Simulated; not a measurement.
What moves the pressure of AlP?

```
CELL_PARAMETERS angstrom
0.00000 2.72550 2.72550
2.72550 0.00000 2.72550
2.72550 2.72550 0.00000
ATOMIC_POSITIONS crystal
Al 0.00000 0.00000 0.00000
P 0.75000 0.75000 0.75000
```

Atom numbers follow the list: Al1, P2.

The cell is COD entry 9008831, as deposited and not checked against the literature; nothing was relaxed. It is an old determination, and later ones may differ.

Method: DFT, PBE, all-electron LAPW, scalar-relativistic.

Sampling and basis: a Γ-centred 13×13×13 k mesh, Fermi–Dirac smearing of 0.03 eV, basis error target 0.25 meV/atom, no spin polarisation.

In this reference run the pressure is 2.7 GPa (positive in compression). Each change below is made alone, on the same k mesh, with fractional coordinates held unless an atom is moved; x, y and z are the Cartesian axes.

Problem. Order the changes by the shift of the pressure, most negative first.
A. volume scaled by 0.97
B. functional pbesol
C. functional r2scan
D. functional lda
E. volume scaled by 1.03
F. atom 1 (Al) moved by (0.0566, 0.0566, 0.0000) Å

Solution. D (-3.5 GPa), E (-2.6 GPa), B (-1.8 GPa), C (-1.3 GPa), F (+0.2 GPa), A (+3.0 GPa).

Timing: 7 timed runs behind this (inputs of 2 atoms) needed 8.3 s to 2.6 min of wall time each (median 37 s), on one thread (processor not recorded). The program was a development build.
